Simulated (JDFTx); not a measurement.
# NbRu (Pm-3m) in JDFTx: a series of runs

The runs below take NbRu through relaxation of cell and atoms, with r2SCAN, SCAN, TPSS.

Program: JDFTx 1.7.0 (patched build). These are calculated values, not measurements. Logs are shortened: lines on timing, memory, paths and dates and some standing lists are left out, and cuts for length are marked. The log counts tension as positive stress, the text compression.

### 1 The structure

It takes space group Pm-3m (No. 221, cubic). The conventional cell has a = 3.184 Å, b = 3.184 Å, c = 3.184 Å, α = 90.00°, β = 90.00°, γ = 90.00°. Ru (site symmetry m-3m) is surrounded by 8 Nb at 2.76 Å. Around Nb (site symmetry m-3m) lie 8 Ru at 2.76 Å.

### 2 Relaxation of cell and atoms, r2SCAN

NbRu.in reads:

```
lattice \
    6.0168879808     0.0000000000     0.0000000000 \
    0.0000000000     6.0168879808     0.0000000000 \
    0.0000000000     0.0000000000     6.0168879808
coords-type Cartesian
ion Ru     3.0084439904     3.0084439904     3.0084439904 1
ion Nb     0.0000000000     0.0000000000     0.0000000000 1

ion-species pseudo/Ru.upf
ion-species pseudo/Nb.upf
elec-cutoff 40 320
elec-ex-corr mgga-x-r2scan mgga-c-r2scan
kpoint-folding 3 3 3
elec-smearing Fermi 0.0018374661
elec-n-bands 21
electronic-SCF nIterations 100 energyDiffThreshold 1e-09
electronic-minimize nIterations 30 energyDiffThreshold 1e-7
forces-output-coords Cartesian
lattice-minimize nIterations 40 energyDiffThreshold 1e-6

dump-name run.$VAR
dump End Ecomponents EigStats BandEigs Kpoints Forces Stress
```

Potentials or basis: SG15-PBE-1.2 with smoothed tails.

Run with:

```
jdftx -c 1 -i NbRu.in -o NbRu.out
```

The log of the run:

```text
*************** JDFTx 1.7.0 (patched build) ***************

Input parsed successfully to the following command list (including defaults):
[... the input with its defaults ...]

---------- Setting up symmetries ----------

Found 48 point-group symmetries of the bravais lattice
Found 48 space-group symmetries with basis
Applied RMS atom displacement 0 bohrs to make symmetries exact.

---------- Initializing the Grid ----------
R =
[      6.01689            0            0  ]
[            0      6.01689            0  ]
[            0            0      6.01689  ]
unit cell volume = 217.829
G =
[    1.04426          0          0  ]
[          0    1.04426          0  ]
[          0          0    1.04426  ]
Minimum fftbox size, Smin = [  52  52  52  ]
Chosen fftbox size, S = [  54  54  54  ]

---------- Initializing tighter grid for wavefunction operations ----------
R =
[      6.01689            0            0  ]
[            0      6.01689            0  ]
[            0            0      6.01689  ]
unit cell volume = 217.829
G =
[    1.04426          0          0  ]
[          0    1.04426          0  ]
[          0          0    1.04426  ]
Minimum fftbox size, Smin = [  36  36  36  ]
Chosen fftbox size, S = [  36  36  36  ]

---------- Exchange Correlation functional ----------
Initialized LibXC exchange functional 'Re-regularized SCAN exchange by Furness et al'
Initialized LibXC correlation functional 'Re-regularized SCAN correlation by Furness et al'

---------- Setting up pseudopotentials ----------
Width of ionic core gaussian charges (only for fluid interactions / plotting) set to 0

Reading pseudopotential file 'pseudo/Ru.upf':
  'Ru' pseudopotential, 'PBE' functional
  Generated using ONCVPSP code by D. R. Hamann
  16 valence electrons, 0 orbitals, 6 projectors, 602 radial grid points, with lMax = 2
  Core radius for overlap checks: 2.31 bohrs.

Reading pseudopotential file 'pseudo/Nb.upf':
  'Nb' pseudopotential, 'PBE' functional
  Generated using ONCVPSP code by D. R. Hamann
  13 valence electrons, 0 orbitals, 6 projectors, 602 radial grid points, with lMax = 2
  Core radius for overlap checks: 1.46 bohrs.

Initialized 2 species with 2 total atoms.

Folded 1 k-points by 3x3x3 to 27 k-points.

---------- Setting up k-points, bands, fillings ----------
Reduced to 4 k-points under symmetry.
Computing the number of bands and number of electrons
Calculating initial fillings.
nElectrons:  29.000000   nBands: 21   nStates: 4

----- Setting up reduced wavefunction bases (one per k-point) -----
average nbasis = 2633.741 , ideal nbasis = 2632.084

---------- Setting up ewald sum ----------
Optimum gaussian width for ewald sums = 2.138505 bohr.
Real space sum over 1331 unit cells with max indices [  5  5  5  ]
Reciprocal space sum over 2197 terms with max indices [  6  6  6  ]

---------- Allocating electronic variables ----------
Initializing wave functions:  (No orbitals for LCAO)  bandwidth-limited random numbers

--------- Lattice Minimization ---------

Setting the auxilliary hamiltonian equal to the subspace hamiltonian.

-------- Electronic minimization -----------
Will mix electronic and kinetic density at each iteration.
	FillingsUpdate:  mu: +1.431154327  nElectrons: 29.000000
	FillingsUpdate:  mu: +0.436033860  nElectrons: 29.000000
SCF: Cycle:  0   F: -142.244049300456282   dF: -3.311e+01   |Residual|: 1.147e+01   |deigs|: 1.944e+00
	FillingsUpdate:  mu: +0.407117911  nElectrons: 29.000000
SCF: Cycle:  1   F: -143.819006656705852   dF: -1.575e+00   |Residual|: 9.564e+00   |deigs|: 8.188e-01
	FillingsUpdate:  mu: +1.280437807  nElectrons: 29.000000
SCF: Cycle:  2   F: -121.479135947564131   dF: +2.234e+01   |Residual|: 1.676e+01   |deigs|: 1.555e+00
	FillingsUpdate:  mu: +0.801063627  nElectrons: 29.000000
SCF: Cycle:  3   F: -149.718100584178359   dF: -2.824e+01   |Residual|: 3.785e+00   |deigs|: 7.913e-01
	FillingsUpdate:  mu: +0.715142734  nElectrons: 29.000000
SCF: Cycle:  4   F: -150.090253553575053   dF: -3.722e-01   |Residual|: 1.611e+00   |deigs|: 1.705e-01
	FillingsUpdate:  mu: +0.843012569  nElectrons: 29.000000
SCF: Cycle:  5   F: -148.235504328413924   dF: +1.855e+00   |Residual|: 4.416e+00   |deigs|: 2.954e-01
	FillingsUpdate:  mu: +0.799723471  nElectrons: 29.000000
SCF: Cycle:  6   F: -150.704992546303316   dF: -2.469e+00   |Residual|: 2.176e+00   |deigs|: 8.775e-02
	FillingsUpdate:  mu: +0.771008704  nElectrons: 29.000000
SCF: Cycle:  7   F: -151.399370698472978   dF: -6.944e-01   |Residual|: 5.900e-01   |deigs|: 6.845e-02
	FillingsUpdate:  mu: +0.769854984  nElectrons: 29.000000
SCF: Cycle:  8   F: -151.034660769232005   dF: +3.647e-01   |Residual|: 1.190e+00   |deigs|: 2.615e-02
[... 54 lines left out ...]
# Energy components:
   Eewald =     -127.9279917810799674
       EH =       23.1363992237061460
     Eloc =      -86.2253873665571717
      Enl =        8.4283406278666781
      Exc =      -16.7639314663253742
       KE =       47.9317265115045359
-------------------------------------
     Etot =     -151.4208442508851533
       TS =        0.0010857391019535
-------------------------------------
        F =     -151.4219299899871203

LatticeMinimize: Iter:   0  F: -151.421929989987120  |grad|_K:  1.672e-02

-------- Electronic minimization -----------
Will mix electronic and kinetic density at each iteration.
	FillingsUpdate:  mu: +0.765254174  nElectrons: 29.000000
	FillingsUpdate:  mu: +0.771268249  nElectrons: 29.000000
SCF: Cycle:  0   F: -151.421398715041931   dF: +2.852e-04   |Residual|: 9.363e-02   |deigs|: 2.418e-05
	FillingsUpdate:  mu: +0.770543969  nElectrons: 29.000000
SCF: Cycle:  1   F: -151.420971000239945   dF: +4.277e-04   |Residual|: 5.677e-02   |deigs|: 4.879e-03
	FillingsUpdate:  mu: +0.769689665  nElectrons: 29.000000
SCF: Cycle:  2   F: -151.421892839100309   dF: -9.218e-04   |Residual|: 3.838e-02   |deigs|: 3.197e-03
	FillingsUpdate:  mu: +0.769544652  nElectrons: 29.000000
SCF: Cycle:  3   F: -151.422187889245095   dF: -2.951e-04   |Residual|: 3.249e-03   |deigs|: 1.309e-03
	FillingsUpdate:  mu: +0.769600236  nElectrons: 29.000000
SCF: Cycle:  4   F: -151.422188596567622   dF: -7.073e-07   |Residual|: 2.119e-03   |deigs|: 8.124e-05
	FillingsUpdate:  mu: +0.769617266  nElectrons: 29.000000
SCF: Cycle:  5   F: -151.422189403730101   dF: -8.072e-07   |Residual|: 1.133e-03   |deigs|: 3.031e-05
	FillingsUpdate:  mu: +0.769641174  nElectrons: 29.000000
SCF: Cycle:  6   F: -151.422189485862077   dF: -8.213e-08   |Residual|: 1.053e-03   |deigs|: 4.597e-05
	FillingsUpdate:  mu: +0.769642468  nElectrons: 29.000000
SCF: Cycle:  7   F: -151.422189612602210   dF: -1.267e-07   |Residual|: 4.355e-04   |deigs|: 1.881e-05
	FillingsUpdate:  mu: +0.769635666  nElectrons: 29.000000
SCF: Cycle:  8   F: -151.422189622200960   dF: -9.599e-09   |Residual|: 6.025e-05   |deigs|: 1.473e-05
[... 222 lines left out ...]
# Energy components:
   Eewald =     -129.3052188251881773
       EH =       22.5628156575441352
     Eloc =      -84.3464187379041448
      Enl =        8.4396668676938429
      Exc =      -16.8019791881012708
       KE =       48.0293433504973706
-------------------------------------
     Etot =     -151.4217908754582709
       TS =        0.0010842477401616
-------------------------------------
        F =     -151.4228751231984234

LatticeMinimize: Iter:   4  F: -151.422875123198423  |grad|_K:  2.537e-06  alpha:  1.000e+00  linmin:  1.000e+00
LatticeMinimize: Converged (|Delta F|<1.000000e-06 for 2 iters).

Dumping 'run.eigStats' ...
	eMin: -2.000008 at state 0 ( [ +0.000000 +0.000000 +0.000000 ] spin 0 )
	HOMO: +0.793883 at state 2 ( [ +0.000000 +0.333333 +0.333333 ] spin 0 )
	mu  : +0.794820
	LUMO: +0.811235 at state 1 ( [ +0.000000 +0.000000 +0.333333 ] spin 0 )
	eMax: +1.332692 at state 1 ( [ +0.000000 +0.000000 +0.333333 ] spin 0 )
	HOMO-LUMO gap: +0.017351
	Optical gap  : +0.022959 at state 2 ( [ +0.000000 +0.333333 +0.333333 ] spin 0 )
Done!
[note: the HOMO, LUMO and gaps printed at the end count levels as full or empty at half filling, so they show a gap where a level is partly filled]
```

It took 37 s on 1 thread of AMD EPYC 9R45 (Zen 5), shared host; peak memory 0.13 GiB.

These settings aren't checked as converged: the numbers below hold their error.

Results:

```yaml
Free_energy: -4120.4263 eV
Relaxed_volume: 15.63 Å³/atom
Relaxed_cell: a = 3.150 Å, b = 3.150 Å, c = 3.150 Å, α = 90.00°, β = 90.00°, γ = 90.00°
Space_group_after_relaxing_to_0.05_Å: Pm-3m (No. 221)
Energy_gained_by_relaxing: 12.9 meV/atom
Ionic_steps: 5
Pressure_after_relaxing: 0.0 GPa
Band_gap_on_the_k_mesh: none (metal or under the smearing width)
```

Caveat: the k mesh is coarse (spacing up to 0.66 Å⁻¹), so the values aren't converged; the potentials were made for another functional, which shifts forces and pressure.

### 3 Relaxation of cell and atoms, SCAN

Edit NbRu.in of step 2 so:

```diff
@@ -11,3 +11,3 @@
 elec-cutoff 40 320
-elec-ex-corr mgga-x-r2scan mgga-c-r2scan
+elec-ex-corr mgga-x-scan mgga-c-scan
 kpoint-folding 3 3 3
```

Potentials or basis: SG15-PBE-1.2 with smoothed tails.

Run with:

```
jdftx -c 1 -i NbRu.in -o NbRu.out
```

Wall time 38 s (1 thread of AMD EPYC 9R45 (Zen 5), shared host); peak memory 0.13 GiB.

These settings aren't checked as converged: the numbers below hold their error.

Results:

```yaml
Free_energy: -4120.2074 eV
Relaxed_volume: 15.53 Å³/atom
Relaxed_cell: a = 3.144 Å, b = 3.144 Å, c = 3.144 Å, α = 90.00°, β = 90.00°, γ = 90.00°
Space_group_after_relaxing_to_0.05_Å: Pm-3m (No. 221)
Energy_gained_by_relaxing: 18.6 meV/atom
Ionic_steps: 5
Pressure_after_relaxing: 0.0 GPa
Band_gap_on_the_k_mesh: none (metal or under the smearing width)
```

Caveat: the k mesh is coarse (spacing up to 0.66 Å⁻¹), so the values aren't converged; the potentials were made for another functional, which shifts forces and pressure.

### 4 Relaxation of cell and atoms, TPSS

Edit NbRu.in of step 3 so:

```diff
@@ -11,3 +11,3 @@
 elec-cutoff 40 320
-elec-ex-corr mgga-x-scan mgga-c-scan
+elec-ex-corr mgga-TPSS
 kpoint-folding 3 3 3
```

Run with:

```
jdftx -c 1 -i NbRu.in -o NbRu.out
```

Wall time 42 s (1 thread of AMD EPYC 9R45 (Zen 5), shared host); peak memory 0.13 GiB.

The run converged, but some of its settings lie outside the range that counts as converged, so its numbers aren't taken as properties of the crystal.

Results:

| Property | Result |
| --- | --- |
| Free energy | -4118.6715 eV |
| Relaxed volume | 15.69 Å³/atom |
| Relaxed cell | a = 3.154 Å, b = 3.154 Å, c = 3.154 Å, α = 90.00°, β = 90.00°, γ = 90.00° |
| Space group after relaxing (to 0.05 Å) | Pm-3m (No. 221) |
| Energy gained by relaxing | 9.9 meV/atom |
| Ionic steps | 5 |
| Pressure after relaxing | 0.0 GPa |
| Band gap on the k mesh | none (metal or under the smearing width) |

Caveat: the k mesh is coarse (spacing up to 0.66 Å⁻¹), so the values aren't converged; the potentials were made for another functional, which shifts forces and pressure.
